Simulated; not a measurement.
Computed with DFT PBE, scalar-relativistic, plane waves, PAW. All cells share a 420 eV cutoff and Γ-centred k meshes spaced at most 0.3 Å⁻¹ (0.19 for metals, 2π included).

These are static lattice energies at zero pressure. Only the structures computed here compete, so a lower one can exist. For metals, differences of a few meV/atom aren't resolved. Spin–orbit coupling is left out. No run is spin-polarised.

(1) Which of these relaxed structures of TlBi2 is the lowest in energy?
A.

```
Tl Bi
1.0
     5.75637    0.00000    0.00000
    -2.87819    4.98517    0.00000
     0.00000    0.00000    3.40186
Tl Bi
1 2
Direct
  0.00000 0.00000 0.00000
  0.66667 0.33333 0.50000
  0.33333 0.66667 0.50000
```

B.

```
Tl Bi
1.0
    -2.81337    2.81337    3.41649
     2.81337   -2.81337    3.41649
     2.81337    2.81337   -3.41649
Tl Bi
1 2
Direct
  0.00000 0.00000 0.00000
  0.75000 0.25000 0.50000
  0.25000 0.75000 0.50000
```

Results:

(1) A. The P6/mmm (No. 191) one; the other lies 268 meV/atom higher.

Run times: 5 of the runs behind this (PBE cell relaxation; inputs of 2 to 8 atoms) took 4.9 to 90 s of wall time each (median 36 s), on 1 to 4 threads of Arm Neoverse V1 or Arm Neoverse V2 (where recorded). Some hosts were shared, so the times are rough. The program was a development build.
